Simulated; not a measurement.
Crystal: Eu2O3.

```
CELL_PARAMETERS angstrom
3.78830 0.00000 0.00000
-1.89415 3.28076 0.00000
0.00000 0.00000 5.82084
ATOMIC_POSITIONS crystal
Eu 0.33333 0.66667 0.24244
Eu 0.66667 0.33333 0.75756
O 0.33333 0.66667 0.65110
O 0.66667 0.33333 0.34890
O 0.00000 0.00000 0.00000
```

Measurements of this composition are mostly on another form, of space group No. 206.

Base run:

| Quantity | Value |
| --- | --- |
| Program | unnamed code |
| Functional | PBEsol |
| Potentials or basis | built-in PAW |
| Cutoff | 420 eV (not typed: the program's choice for these potentials) |
| k mesh | 7 × 7 × 4 |
| Occupations | fermi-dirac, width 0.05 eV |
| Spin | collinear spin, ferromagnetic start |
| Starting moments | [8.75, 8.75, 0.0, 0.0, 0.0] μB |
| Fixed moment | 17.5 μB |

Its results: pressure 17.4 GPa; site moments Eu +6.62; O +0.85, +0.98 μB; largest force 0.810 eV/Å.

Task: The run is repeated on the same cell with these changes: fixed moment from 17.5 μB to 28 μB; moments at the start from [8.75, 8.75, 0.0, 0.0, 0.0] to [14.0, 14.0, 0.0, 0.0, 0.0]. What comes out?

Result: Pressure 72.4 GPa; site moments Eu +7.32; O +2.45, +2.91 μB; largest force 2.520 eV/Å.

Caveats: the total moment is fixed, so each spin has its own Fermi level; the PAW data sets come from PBE, with cores solved anew for the run's functional, which leaves a small shift of forces and pressure; the thresholds are loose for stress; the pressure on the cell as given is tens of GPa (some runs); forces of over 1 eV/Å show positions far from the minimum, so gaps and moduli don't describe the material at rest (some runs).

Of two timed runs behind this (PBEsol single point; inputs of 5 atoms), the shorter needed 12 s of wall time and the longer 14 s, on 2 threads of Arm Neoverse N1. Launch command: `dft run input.yaml --threads 2 --pin off --max-ram 5632MiB --backend cpu --events-out ev --progress --plain --runs-dir out`. The hosts were shared, so the times are rough. The program was a development build.
